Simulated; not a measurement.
Here is a calculation.

The input run.py:

```python
import json

import numpy as np

import dft as az

calculation = (
    az.Crystal.from_extxyz("ScAs.xyz")
    .calculation()
    .kpoints(7, 7, 7)
    .functional("lda")
    .pseudopotentials(kind="paw_fr")
    .spin("noncollinear", soc=True)
    .scf(extra_bands=6)
    .occupations(method="gaussian", width=0.01)
    .band_structure(path=(((0.0, 0.0, 0.0), (0.5, 0.0, 0.5), (0.5, 0.25, 0.75), (0.375, 0.375, 0.75), (0.0, 0.0,
        0.0), (0.5, 0.5, 0.5), (0.625, 0.25, 0.625), (0.5, 0.25, 0.75), (0.5, 0.5, 0.5), (0.375, 0.375, 0.75)),
        ((0.625, 0.25, 0.625), (0.5, 0.0, 0.5))), intervals=14)
    .density()
    .potential()
    .output_files(volumetric_format="npy")
    .electron_localization_function()
    .forces()
    .stress()
    .band_table(publish=True)
)
outcome = calculation.run(threads=2, events_out="events.jsonl")

report = outcome.report
for line in open("events.jsonl"):
    event = json.loads(line)
    if event["event"] == "scf_iter":
        d = event["data"]
        print(f"SCF {d['iter']:3d}  HF = {d['harris_foulkes_ev']:.6f} eV  dr2 = {d['dr2_ev']:.2e} eV")
    elif event["event"] in ("relax_step", "md_step"):
        d = event["data"]
        print(f"{event['event']} {d['step']:3d}  E = {d['lagrangian_ev']:.6f} eV")
np.set_printoptions(precision=5, suppress=True, linewidth=110)
print("converged:", report["converged"], "after", report["n_iterations"], "iterations")
print(f"free energy {report['free_energy_ev']:.6f} eV, Fermi level {report['fermi_energy_ev']:.4f} eV")
for key in ("band_edges_ev", "magnetization_mub", "site_moments_mub", "site_moments_nc_mub", "forces_ev_ang",
                "stress_gpa", "kpoints_frac", "eigenvalues_ev"):
    if report.get(key) is not None:
        print(key, np.array(report[key]), sep="\n")
```

ScAs.xyz

```xyz
2
Lattice="0.0000000000 2.7320000000 2.7320000000 2.7320000000 0.0000000000 2.7320000000 2.7320000000 2.7320000000 0.0000000000" Properties=species:S:1:pos:R:3 pbc="T T T"
As     2.7163975480      2.7517195760      2.7530282040
Sc     0.0191895680     -0.0087396680     -0.1194403080
```

Potentials or basis: built-in PAW.

The run is started by

```console
$ python run.py
```

(1) What does it give for the largest force?

(2) What does it give for the band gap on the k mesh?

Results:

(1) 0.817 eV/Å.

(2) none (metal or under the smearing width).

The LDA band structure with spin-orbit coupling behind this (2 atoms in its input) took 37 s on 2 threads of Arm Neoverse V2. The host was shared, and the program was a development build.
